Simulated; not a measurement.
Task: a phonon calculation by linear response of BAs, space group P6_3mc, with the program, Python API. Give the script and its output. Settings: LDA, PAW, cutoff 470 eV, 6×6×4 k-points, fixed occupations.

```xyz
4
Lattice="3.3909 0.0000 0.0000 -1.6955 2.9366 0.0000 0.0000 0.0000 5.6095" Properties=species:S:1:pos:R:3 pbc="T T T"
B     0.0000    1.9578    2.1018
B     1.6955    0.9789    4.9065
As    0.0000    1.9578    0.0018
As    1.6955    0.9789    2.8066
```

The script, `dfpt_bas.py`:
```python
"""DFPT phonons of BAs."""

from pathlib import Path

import dft as az
from ase import Atoms
import numpy as np

XC = "lda"
ECUT = 470
KMESH = (6, 6, 4)


def main() -> None:
    atoms = Atoms(
        ["B", "B", "As", "As"],
        scaled_positions=[
            (1 / 3, 2 / 3, 0.37468),
            (2 / 3, 1 / 3, 0.87468),
            (1 / 3, 2 / 3, 0.00032),
            (2 / 3, 1 / 3, 0.50032),
        ],
        cell=[
            (3.39093, 0.0, 0.0),
            (-1.69547, 2.93663, 0.0),
            (0.0, 0.0, 5.60955),
        ],
        pbc=True,
    )
    system = az.Crystal.from_ase(atoms)

    model = system.calculation()
    model = model.functional(XC)
    model = model.basis(ECUT).occupations(az.OccupationsMethod.FIXED)
    model = model.kpoints(*KMESH).phonons("dfpt")
    done = model.run(threads=1, backend="cpu", runs_dir="runs")
    ph = done.phonons

    print("Gamma modes (1/cm):", " ".join(f"{w:.1f}" for w in ph.gamma_omega_inv_cm))
    print("in meV:", " ".join(f"{w * 0.1239842:.2f}" for w in ph.gamma_omega_inv_cm))


if __name__ == "__main__":
    main()
```

```console
$ python dfpt_bas.py
Gamma modes (1/cm): 0.0 0.0 0.0 133.4 133.4 296.3 632.6 632.6 655.4 663.7 663.7 670.0
in meV: 0.00 0.00 0.00 16.54 16.54 36.74 78.43 78.43 81.26 82.29 82.29 83.07
```

The cell isn't relaxed first, so the values belong to this volume. No non-analytic term is added, so at the zone centre the longitudinal optical modes of a polar crystal aren't split off. This cell is a computed structure, which may not be the phase found in nature. The structure is taken as given; imaginary modes can come from an unrelaxed or unstable start. It ran for 34 s on 1 thread of Arm Neoverse V1, with other jobs on the host, peak memory 0.58 GiB.
